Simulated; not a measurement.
## ThB6 under changes of volume

One of the cells (9.992 Å³/atom); the others are scaled copies at fixed shape and fractional positions:

```
Th B
1.0
     4.12021    0.00000    0.00000
     0.00000    4.12021    0.00000
     0.00000    0.00000    4.12021
Th B
1 6
Direct
  0.00000 0.00000 0.00000
  0.50000 0.50000 0.80300
  0.50000 0.50000 0.19700
  0.50000 0.80300 0.50000
  0.80300 0.50000 0.50000
  0.50000 0.19700 0.50000
  0.19700 0.50000 0.50000
```

| Quantity | Value |
| --- | --- |
| Program | unnamed code |
| Functional | PBE |
| Potentials or basis | built-in PAW |
| Cutoff | 420 eV (not typed: the program's choice for these potentials) |
| k mesh | 7 × 7 × 7 |
| Occupations | fermi-dirac, width 0.05 eV |
| Spin | no spin polarisation |

```csv
volume (Å³/atom),energy over the lowest point (meV/atom),pressure (GPa),largest force (eV/Å)
9.404,?,?,?
9.600,5.92,6.7,0.087
9.796,0.44,2.4,0.134
9.992,0.00,-1.6,0.179
10.188,4.19,-5.2,0.222
10.384,12.58,-8.5,0.262
```

Question: What does the run at 9.404 Å³/atom give?

Answer: Energy over the lowest point 17.00 meV/atom; pressure 11.5 GPa; largest force 0.036 eV/Å.

Worked out: A Birch-Murnaghan fit of order 3 (a polynomial in V^(-2/3)) to the other rows has its minimum at 9.91 Å³/atom with B0 = V·E''(V) = 198 GPa and B' = 3.6 at fixed shape and positions, which overstates the stiffness. It gives 16.94 meV/atom at 9.404 Å³/atom, against the run's 17.00, and -dE/dV = 11.4 GPa, against 11.5.

Energies are extrapolated to zero smearing.

Run times: 6 timed runs behind this (PBE single point; inputs of 7 atoms) took 0.68 to 0.89 s of wall time each (median 0.72 s), on 4 threads of Arm Neoverse V1. Launch command: `dft run input.yaml --threads 4 --pin off --max-ram 10240MiB --backend cpu --events-out ev --progress --plain --runs-dir out`. The hosts were shared, and the program was a development build.
